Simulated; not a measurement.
Crystal: Fe.

```xyz
1
Lattice="-1.4430 1.4430 1.4430 1.4430 -1.4430 1.4430 1.4430 1.4430 -1.4430" Properties=species:S:1:pos:R:3 pbc="T T T"
Fe    0.0000    0.0000    0.0000
```

Base run:

```yaml
Program: an electronic-structure code
Functional: PBE
Potentials_or_basis: built-in PAW
Cutoff: "420 eV (not typed: the program's choice for these potentials)"
k_mesh: 11 × 11 × 11
Occupations: fermi-dirac, width 0.05 eV
Spin: collinear spin, ferromagnetic start
Starting_moments: "[3.0] μB"
Fixed_moment: 3 μB
```

Its results: pressure 9.4 GPa; site moments Fe +2.96 μB.

Problem. After a change of settings the same cell gave: pressure 83.9 GPa; site moments Fe +4.02 μB. Which change was it?
A. fixed moment from 3 μB to 2.2 μB; moments at the start from [3.0] to [2.2]
B. fixed moment from 3 μB to 6 μB; moments at the start from [3.0] to [6.0]
C. fixed moment from 3 μB to 4.5 μB; moments at the start from [3.0] to [4.5]
D. fixed moment from 3 μB to 1.5 μB; moments at the start from [3.0] to [1.5]

Solution. C.

Caveats: the total moment is fixed, so each spin has its own Fermi level; the thresholds are loose for stress; the pressure on the cell as given is tens of GPa (some runs).

Timing: 7 timed runs behind this (PBE single point) took 0.78 to 1.2 s of wall time each (median 1.1 s), on 2 threads of Arm Neoverse V2. Launch command: `dft run input.yaml --threads 2 --pin off --max-ram 5632MiB --backend cpu --events-out ev --progress --plain --runs-dir out`. The hosts were shared, so the times are rough. The program was a development build.
